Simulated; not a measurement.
Calculated ³⁹K NMR of the central transition for K3ScSi2O7

Cell: a computed structure from the Materials Project (it need not be an observed phase), atoms as given.

```cif
data_K3ScSi2O7
_symmetry_space_group_name_H-M 'P6_3/mmc'
_symmetry_Int_Tables_number 194
_cell_length_a 5.6808
_cell_length_b 5.6808
_cell_length_c 13.8442
_cell_angle_alpha 90.000
_cell_angle_beta 90.000
_cell_angle_gamma 120.000
loop_
_atom_site_label
_atom_site_type_symbol
_atom_site_symmetry_multiplicity
_atom_site_Wyckoff_symbol
_atom_site_fract_x
_atom_site_fract_y
_atom_site_fract_z
K1 K 4 f 0.6667 0.3333 0.9072
K2 K 2 b 0.0000 0.0000 0.7500
Sc Sc 2 a 0.0000 0.0000 0.0000
Si Si 4 f 0.6667 0.3333 0.1290
O13 O 12 k 0.1751 0.8249 0.9076
O25 O 2 d 0.3333 0.6667 0.7500
```

One atom of each set is listed.

Computed with an electronic-structure code: DFT, r2SCAN, plane waves and PAW, scalar-relativistic, 500 eV cutoff, Γ-centred 5×5×2 k-points, Fermi–Dirac smearing 0.02 eV.

³⁹K has I = 3/2 and Q = 60.30 mb (Pyykkö 2018); at 9.4 T its Larmor frequency is ν₀ = 18.7 MHz. Only the quadrupole interaction is simulated: positions count from each site's isotropic chemical shift, and shift anisotropy, dipolar and J coupling are left out.

Question: What does the ³⁹K spectrum (static powder) show for each site?

Answer: 

```
site         first shell  C_Q (MHz)     η  P_Q (MHz)  δ_QIS (ppm)  breadth (kHz)
  K1  9 O at 2.84–3.00 Å       6.62  0.00       6.62        -3133            305
  K2  9 O at 2.78–3.28 Å      -6.59  0.00       6.59        -3103            302
```

δ_QIS = −(ν_Q²/30ν₀²)[I(I+1) − 3/4](1 + η²/3) × 10⁶ ppm with ν_Q = 3|C_Q|/[2I(2I−1)]; it falls as 1/B₀² in ppm, and the breadth as 1/B₀ in kHz.

An axis of threefold or higher order runs through K1 and K2, so V_zz lies along it and η is zero.

With ν_Q/ν₀ up to 0.18, terms beyond second order are no longer negligible.

The largest force is 0.4 eV/Å, so the atoms aren't at the calculated equilibrium and relaxing them would move these values.

Hardware: 1 thread of Intel Xeon Platinum 8488C (Sapphire Rapids) (x86_64; 16 cores open to the job, memory cap 2.5 GiB, no GPU), a shared host with a load of 0.3 a core. Wall time 57 s, CPU time 57 s, peak memory 1.8 GiB.
